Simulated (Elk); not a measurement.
RbCl under changes of volume

One of the cells (35.796 Å³/atom); the others are scaled copies at fixed shape and fractional positions:

```
CELL_PARAMETERS angstrom
0.00000 3.29568 3.29568
3.29568 0.00000 3.29568
3.29568 3.29568 0.00000
ATOMIC_POSITIONS crystal
Rb 0.00000 0.00000 0.00000
Cl 0.50000 0.50000 0.50000
```

| Quantity | Value |
| --- | --- |
| Program | Elk 11.2.3 (patched build) |
| Functional | PBEsol |
| Potentials or basis | APW+lo converged |
| rgkmax | 10 |
| k mesh | 7 × 7 × 7 |
| Occupations | fermi-dirac, width 0.05 eV |
| Spin | no spin polarisation |

```tsv
volume (Å³/atom)	energy over the lowest point (meV/atom)	gap on the mesh (eV)
32.989	6.25	5.08
33.690	2.21	5.02
34.392	0.00	4.95
35.796	?	?
36.498	2.37	4.78
37.200	5.60	4.73
```

Q: What does the run at 35.796 Å³/atom give?

A: Energy over the lowest point 0.26 meV/atom; gap on the mesh 4.84 eV.

Worked out: A Birch-Murnaghan fit of order 3 (a polynomial in V^(-2/3)) to the other rows has its minimum at 35.02 Å³/atom with B0 = V·E''(V) = 16.5 GPa and B' = 5.2. It gives 0.26 meV/atom at 35.796 Å³/atom, against the run's 0.26. A straight line through the other rows of the gap, of slope -2.93 eV per unit of ln V (its deformation potential), gives 4.84 eV, against the run's 4.84.

Energies are extrapolated to zero smearing.

Caveats: an odd mesh through Γ misses points on the zone boundary, where band edges often lie (some runs). Spin-orbit coupling on Rb is left out.

Run times: 6 timed runs behind this (PBEsol equation of state; inputs of 2 atoms) needed 26 to 35 s of wall time each (median 30 s), on 4 threads of Arm Neoverse V2. Launch command: `OMP_NUM_THREADS=4 elk`. The hosts were shared with other jobs.
